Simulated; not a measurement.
The system is NaFeAs.

```
CELL_PARAMETERS angstrom
3.87677 0.00000 0.00000
0.00000 3.87677 0.00000
0.00000 0.00000 7.32217
ATOMIC_POSITIONS crystal
As 0.00000 0.50000 0.78628
As 0.50000 0.00000 0.21372
Fe 0.50000 0.50000 0.00000
Fe 0.00000 0.00000 0.00000
Na 0.50000 0.00000 0.64282
Na 0.00000 0.50000 0.35718
```

The cell is a database's computed one.

| Quantity | Value |
| --- | --- |
| Program | unnamed code |
| Task | relaxation of cell and atoms |
| Functional | revPBE |
| Dispersion | D3(BJ) |
| Potentials or basis | built-in PAW |
| Cutoff | 420 eV (not typed: the program's choice for these potentials) |
| k mesh | 7 × 7 × 4 |
| Occupations | fermi-dirac, width 0.05 eV |
| Spin | collinear spin, ferromagnetic start |
| Starting moments | [0.0, 0.0, 3.0, 3.0, 0.0, 0.0] μB |

At the start: volume 18.34 Å³/atom.

Task: Where does the relaxation end?

Result: It ends after 6 steps and the volume is 16.36 Å³/atom (-10.8 %); space group P4/nmm (No. 129, to 0.05 Å); moment 2.82 μB per cell.

Step by step:
```tsv
step	energy change (eV)	largest force (eV/Å)	volume (Å³)
1	0.0000	0.3747	110.05
2	-0.1973	0.4291	102.32
3	-0.2722	0.0753	98.12
4	-0.2746	0.0176	98.18
5	-0.2751	0.0079	98.17
6	-0.2723	0.0079	98.17
```

Final structure:
```yaml
crystal:
  lattice:
    - [3.71796, 0.00000, 0.00000]
    - [0.00000, 3.71796, 0.00000]
    - [0.00000, 0.00000, 7.10162]
  atoms:
    - { symbol: As, position: [0.00000, 0.50000, 0.79040] }
    - { symbol: As, position: [0.50000, 0.00000, 0.20960] }
    - { symbol: Fe, position: [0.50000, 0.50000, 0.00000] }
    - { symbol: Fe, position: [0.00000, 0.00000, 0.00000] }
    - { symbol: Na, position: [0.50000, 0.00000, 0.63716] }
    - { symbol: Na, position: [0.00000, 0.50000, 0.36284] }
```

Caveat: the plane-wave basis is chosen anew once the cell has moved, so the energies of steps on either side of that aren't comparable; only a ferromagnetic start was run, and an antiferromagnetic order may lie lower in energy; pairwise dispersion overbinds metals, which lowers pressure and volume; the PAW data sets come from PBE, with cores solved anew for the run's functional, which leaves a small shift of forces and pressure.

Run time: the revPBE+D3(BJ) cell relaxation behind this (6 atoms in its input) took 64 s of wall time on 2 threads of Intel Xeon Platinum 8488C (Sapphire Rapids), with a peak memory of 0.66 GiB. Command: `dft run input.yaml --threads 2 --pin off --max-ram 5632MiB --backend cpu --events-out ev --progress --plain --runs-dir out`. The host was shared, and the program was a development build.
